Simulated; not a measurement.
Crystal: Ca2CuBr2O2.

```
Br Cu Ca O
1.0
    -1.93750    1.93750    8.63199
     1.93750   -1.93750    8.63199
     1.93750    1.93750   -8.63199
Br Cu Ca O
2 1 2 2
Cartesian
  0.0000 0.0000 14.3170
  0.0000 0.0000 2.9470
  0.0000 0.0000 0.0000
  0.0000 0.0000 10.1909
  0.0000 0.0000 7.0731
  1.9375 0.0000 0.0000
  0.0000 1.9375 0.0000
```

```yaml
Program: an electronic-structure code
Task: single point
Functional: PBE
Potentials_or_basis: built-in PAW
Cutoff: "420 eV (not typed: the program's choice for these potentials)"
k_mesh: 10 × 10 × 10
Occupations: fermi-dirac, width 0.05 eV
Spin: no spin polarisation
```

On this cell: pressure 1.6 GPa; largest force 0.127 eV/Å; band gap on the k mesh none (metal or under the smearing width).

The same run follows on a disturbed copy (atoms moved at random, drawn with an rms of 0.05 Å):

```
Br Cu Ca O
1.0
    -1.93750    1.93750    8.63199
     1.93750   -1.93750    8.63199
     1.93750    1.93750   -8.63199
Br Cu Ca O
2 1 2 2
Cartesian
  -0.0029 0.0353 14.3642
  -0.0109 -0.0141 2.9574
  -0.0277 -0.0041 -0.0258
  0.0520 0.0427 10.1097
  -0.0043 -0.0275 7.0678
  1.9222 -0.0343 -0.0322
  -0.0107 1.9056 -0.0016
```

**Question.** What changes?

**Answer.** The energy (extrapolated to zero smearing) moves by +7.5 meV/atom; pressure 2.3 GPa; largest force 0.605 eV/Å; band gap on the k mesh none (metal or under the smearing width).

Forces on the atoms (eV/Å):
```
Br  -0.006 -0.113 -0.298
Br   0.051  0.051 -0.036
Cu   0.318 -0.393  0.063
Ca  -0.228 -0.180  0.530
Ca  -0.052  0.079 -0.166
O   -0.103  0.111 -0.010
O    0.020  0.445 -0.083
```

Stress tensor (GPa, compression positive):
```
 1.75  0.05 -0.14
 0.05  1.80 -0.02
-0.14 -0.02  3.49
```

Caveats: an odd number of electrons without spin polarisation forces a metal; a magnetic or distorted state may lie lower; the run has no spin polarisation; semilocal functionals often make such compounds metallic where correlation or magnetic order opens a gap, which also shifts bond lengths.

Of two timed runs behind this (PBE single point; inputs of 7 atoms), the shorter needed 11 s of wall time and the longer 98 s, on 4 threads of AMD EPYC 7R43 (Zen 3). Launch command: `dft run input.yaml --threads 4 --pin off --max-ram 10240MiB --backend cpu --events-out ev --progress --plain --runs-dir out`. The hosts were shared, so the times are rough. The program was a development build.
